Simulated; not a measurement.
Relaxed structure of Al(CH3)2H on the (110) surface of InP, one molecule per 84.6 Å² (the molecule's atoms stand last):

```
CELL_PARAMETERS angstrom
7.73375 0.00000 0.00000
0.00000 10.93717 0.00000
0.00000 0.00000 28.70801
ATOMIC_POSITIONS crystal
In 0.25000 0.25000 0.27867
In 0.25000 0.75000 0.27867
In 0.75000 0.25000 0.27867
In 0.75000 0.75000 0.27867
P 0.25000 0.50000 0.27867
P 0.25000 0.00000 0.27867
P 0.75000 0.50000 0.27867
P 0.75000 0.00000 0.27867
In 0.50000 0.50000 0.34602
In 0.50000 0.00000 0.34602
In 0.00000 0.50000 0.34602
In 0.00000 0.00000 0.34602
P 0.50000 0.75000 0.34602
P 0.50000 0.25000 0.34602
P 0.00000 0.75000 0.34602
P 0.00000 0.25000 0.34602
In 0.74787 0.74985 0.42066
In 0.74998 0.25020 0.42065
In 0.24853 0.74990 0.42076
In 0.25038 0.25021 0.42076
P 0.74809 0.00006 0.41521
P 0.74919 0.49990 0.41525
P 0.24998 0.00008 0.41573
P 0.24973 0.49990 0.41543
In 0.99872 0.00041 0.47782
In 0.99899 0.50057 0.47814
In 0.49945 0.00035 0.47878
In 0.49983 0.50025 0.47829
P 0.99978 0.24988 0.48328
P 0.99765 0.75063 0.48313
P 0.50036 0.25010 0.48345
P 0.49815 0.75034 0.48356
Al 0.08817 0.85221 0.63834
C 0.15087 0.86430 0.70446
H 0.23215 0.78598 0.71475
H 0.22344 0.94788 0.71284
H 0.03592 0.86082 0.72705
C 0.19071 0.95891 0.59056
H 0.23170 0.90325 0.56056
H 0.09242 0.02400 0.57777
H 0.30140 0.01336 0.60268
H 0.94799 0.75207 0.62314
```

Level of theory: DFT PBE+D3(BJ), scalar-relativistic, plane waves, PAW. Cutoff 420 eV; k points 3×2×1 on the computed 42-atom cell (Γ-centred); Gaussian smearing, width 0.10 eV; no spin polarisation. A dipole correction removes the field between periodic images along c.

The slab and the molecular layer are also computed alone at these places.

(1) How does the adsorption energy per molecule split into interaction and deformation?

(2) How much charge moves across the plane at z = 14.99 Å, midway between slab and molecule?

Answers

(1) E_ads = -0.249 eV: interaction of the rigid parts -0.257 eV, deformation of the slab +0.012 eV, deformation of the molecule with its lateral interactions -0.005 eV.

(2) About 0.01 electrons a cell move down to the slab; half the integral of |Δρ| is 0.08 e.

The reference crystal is the rock-salt form of InP, which isn't its usual structure.

Wall times, where recorded: PBE+D3(BJ) cell relaxation (2 atoms), 4.3 s; PBE+D3(BJ) single point (3 runs, 10 to 42 atoms), 7.4 to 75 s each; PBE+D3(BJ) relaxation (3 runs, 10 to 42 atoms), 33 s to 27 min each. They ran on 4 threads of various Arm Neoverse and Intel Xeon processors. Launch command of the longest: `dft run input.yaml --threads 4 --pin off --max-ram 10240MiB --backend cpu --events-out ev --progress --plain --runs-dir out`. Each time covers all that its run computed. The hosts were shared, so the times are rough. The program was a development build.
